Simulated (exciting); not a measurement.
## Si: single point with LDA

The system is Si.

```
Si
1.0
     3.33357   -1.92464    0.00000
     3.33357    1.92464    0.00000
    -2.22238    0.00000    3.14292
Si
2
Direct
  0.37004 0.37004 0.62393
  0.62996 0.62996 0.37607
```

The cell isn't the ideal one: atoms moved at random, drawn with an rms of 0.1 Å.

- Program: exciting sodium
- Task: single point
- Functional: LDA
- Potentials or basis: all-electron LAPW+lo, shipped species files, valence relativity iora*
- rgkmax: 7.5
- k mesh: 7 × 7 × 7
- Occupations: methfessel-paxton-2, width 0.05 eV
- Spin: no spin polarisation
- outputlevel: normal
- gmaxvr (cutoff of density and potential): 14 1/bohr
- lmaxapw (and lmaxmat): 10
- lmaxvr: 8
- nempty: 10
- Valence relativity: iora*
- epsengy: 1e-05 Ha
- epspot: 1e-05 Ha
- maxscl: 60
- Muffin-tin radii: Si 2.0 bohr

* Largest force: 0.770 eV/Å
* Band gap on the k mesh: 0.13 eV, indirect (least direct gap 2.01 eV)
* All electrons inside the program's atomic spheres: Si 11.78 (radii Si 2.0 bohr)

Forces on the atoms (eV/Å):
```
Si   0.760  0.000  0.122
Si  -0.760  0.000 -0.122
```

Levels at points of the mesh, in eV from the valence-band top:
```tsv
k point	band 2	band 3	band 4	band 5	band 6	band 7
(0.00, 0.00, 0.00)	-0.59	-0.38	0.00	2.01	2.22	2.35
```

It took 90 s on 1 thread of Arm Neoverse V2, on a shared host, peak memory 0.13 GiB.

Caveat: an odd mesh through Γ misses points on the zone boundary, where band edges often lie.
